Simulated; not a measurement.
Energies and gaps of 2 cells of InO2H

2 cells of InO2H were relaxed with r2SCAN in a plane-wave code. The values are computed, spin-unpolarised, and not measurements.

- database Pmn2_1 (8 atoms): space group Pmn2_1 (No. 31), orthorhombic; conventional cell a = 3.294 Å, b = 4.604 Å, c = 5.294 Å, 10.04 Å³ an atom. In has 6 O at 2.13–2.26 Å; H has 2 O at 1.02–1.56 Å; O has 1 H at 1.02 Å and 3 In at 2.24–2.26 Å; O has 1 H at 1.56 Å and 3 In at 2.13 Å.
- database Pnnm (8 atoms): the symmetry is Pnnm (No. 58, orthorhombic); conventional cell a = 4.519 Å, b = 5.272 Å, c = 3.286 Å, 9.79 Å³ an atom. Around In lie 6 O at 2.18–2.19 Å; around H lie 2 O at 1.21 Å; around O lie 1 H at 1.21 Å and 3 In at 2.18–2.19 Å.

Energies are counted from the lowest cell, each relaxed with the functional named (k spacing about 0.3 1/Å); gaps are on the r2SCAN cells (d direct, i indirect).

| structure | space group | volume (Å³/atom) | E, r2SCAN (meV/atom) | E, PBE (meV/atom) | gap, PBE (eV) | gap, r2SCAN (eV) | gap, HSE06 (eV) | gap, PBE0 (eV) |
| --- | --- | --- | --- | --- | --- | --- | --- | --- |
| database Pmn2_1 (8 atoms) | Pmn2_1 | 10.04 | 0 | 0 | 1.99 d (Γ) | 2.54 d (Γ) | 3.53 d (Γ) | 4.24 d (Γ) |
| database Pnnm (8 atoms) | Pnnm | 9.79 | 17 | 15 | 2.10 d (Γ) | 2.68 d (Γ) | 3.68 d (Γ) | 4.40 d (Γ) |

Among these cells the lowest with r2SCAN is database Pmn2_1 (8 atoms), 17 meV an atom below the next, database Pnnm (8 atoms). Other structures, not computed here, could lie lower. PBE agrees on the lowest cell.

Against database Pmn2_1 (8 atoms) (HSE06 gap 3.53 eV): database Pnnm (8 atoms) +0.15 eV at -2.5 % volume.

The runs are scalar-relativistic, without spin-orbit coupling.

The meshes of the hybrids are coarse, so their gaps aren't converged to the digits shown.

Cost: 12 timed runs behind this (inputs of 8 atoms) took 6.4 s to 3 min of wall time each (median 48 s), on 2 to 4 threads of AMD EPYC 7R13 (Zen 3) or Arm Neoverse V1, plus one NVIDIA H100 GPU for 2 of the runs. Of these: PBE band structure (2 runs), 6.4 to 12 s each on 2 to 4 threads; HSE06 single point (2 runs), 68 s to 3 min each on 2 to 4 threads, plus one NVIDIA H100 GPU for one of the runs. The times give a sense of scale, and aren't a controlled comparison. The hosts were shared, so the times are rough. The program was a development build.
